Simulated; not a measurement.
## How settings move the results for Li

```xyz
2
Lattice="3.0148 0.0000 0.0000 -1.5074 2.6109 0.0000 0.0000 0.0000 5.1083" Properties=species:S:1:pos:R:3 pbc="T T T"
Li    0.0000    1.7406    1.2771
Li    1.5074    0.8703    3.8312
```

Atoms are numbered in the order listed.

Structure from Materials Project entry mp-10173 (possibly hypothetical), not relaxed further.

Computed with DFT, r2SCAN, all-electron LAPW, scalar-relativistic.

The runs use a Γ-centred 14×14×7 k mesh, Fermi–Dirac smearing of 0.05 eV, basis error target 1 meV/atom, no spin polarisation. One setting is then changed at a time.

```json
{"LAPW cutoff (eV)": "69 (base)", "free energy less the base's (meV/atom)": "0.0", "P (GPa)": "0.60"}
{"LAPW cutoff (eV)": "120", "free energy less the base's (meV/atom)": "-0.3", "P (GPa)": "0.59"}
{"LAPW cutoff (eV)": "150", "free energy less the base's (meV/atom)": "-0.3", "P (GPa)": "0.59"}
{"LAPW cutoff (eV)": "260", "free energy less the base's (meV/atom)": "-0.3", "P (GPa)": "0.59"}
{"LAPW cutoff (eV)": "400", "free energy less the base's (meV/atom)": "-0.3", "P (GPa)": "0.59"}
```

Run times: 5 timed runs behind this (inputs of 2 atoms) took 1.6 to 7.7 s of wall time each (median 1.9 s), on one thread of Intel Xeon 6975P-C (Granite Rapids), where recorded. Some hosts were shared, so the times are rough. The program was a development build.
